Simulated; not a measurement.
Wanted: the native input for a run.

| Quantity | Value |
| --- | --- |
| Task | band structure |
| Functional | PBE |
| Potentials or basis | built-in PAW |
| Cutoff | 420 eV (not typed: the program's choice for these potentials) |
| k mesh | 10 × 10 × 7 |
| Occupations | fermi-dirac, width 0.05 eV |
| Spin | no spin polarisation |
| Path | [["G", "M", "K", "G", "A", "L", "H", "A"], ["L", "M"], ["K", "H"]] |
| Points for each segment of the path | 14 |

Crystal: WN2.

```xyz
3
Lattice="2.9164 0.0000 0.0000 -1.4582 2.5257 0.0000 0.0000 0.0000 3.9011" Properties=species:S:1:pos:R:3 pbc="T T T"
W     1.4582    0.8419    1.9506
N     0.0000    0.0000    0.7090
N     0.0000    0.0000    3.1921
```

The cell comes from a database or a generator and needn't be the stable form of this composition.

The input as run:

input.yaml

```yaml
crystal:
  lattice:
    - [2.9164117219, 0.0, 0.0]
    - [-1.4582058609, 2.525686639, 0.0]
    - [0.0, 0.0, 3.90110873]
  atoms:
    - { symbol: W, position: [0.6666666667, 0.3333333333, 0.5] }
    - { symbol: "N", position: [0.0, 0.0, 0.18175096] }
    - { symbol: "N", position: [0.0, 0.0, 0.81824904] }
hamiltonian:
  xc: pbe
  pseudopotentials: { kind: paw }
kpoints:
  mp_grid: { grid: [10, 10, 7] }
  band_path:
    path:
      - [[0.0, 0.0, 0.0], [0.5, 0.0, 0.0], [0.3333333333, 0.3333333333, 0.0], [0.0, 0.0, 0.0], [0.0, 0.0, 0.5], [0.5, 0.0, 0.5], [0.3333333333, 0.3333333333, 0.5], [0.0, 0.0, 0.5]]
      - [[0.5, 0.0, 0.5], [0.5, 0.0, 0.0]]
      - [[0.3333333333, 0.3333333333, 0.0], [0.3333333333, 0.3333333333, 0.5]]
    npoints: 14
scf:
  occupations: { method: fermi_dirac, width: 0.05 }
  n_extra_bands: 7
output:
  forces: true
  stress: true
  eigenvalues: true
  fatbands: false
  write_density: true
  write_potential: true
  elf: true
  volumetric_format: npy
```

Potentials or basis: built-in PAW.

Command:

```sh
$ dft run input.yaml --threads 2 --pin off --max-ram 5632MiB --backend cpu --events-out ev --progress --plain --runs-dir out
```

Results of the run:

The pressure is 3.3 GPa. The largest force is 0.038 eV/Å and the band gap along the path is 1.11 eV, indirect (least direct gap 1.41 eV).

Caveat: the pressure holds a Pulay correction of +0.7 GPa for the finite cutoff; spin-orbit coupling is left out, which moves the levels of the heavy elements.

Wall time 4 s on 2 threads of Intel(R) Xeon(R) Processor @ 2.70GHz (shared host), peak memory 0.36 GiB.
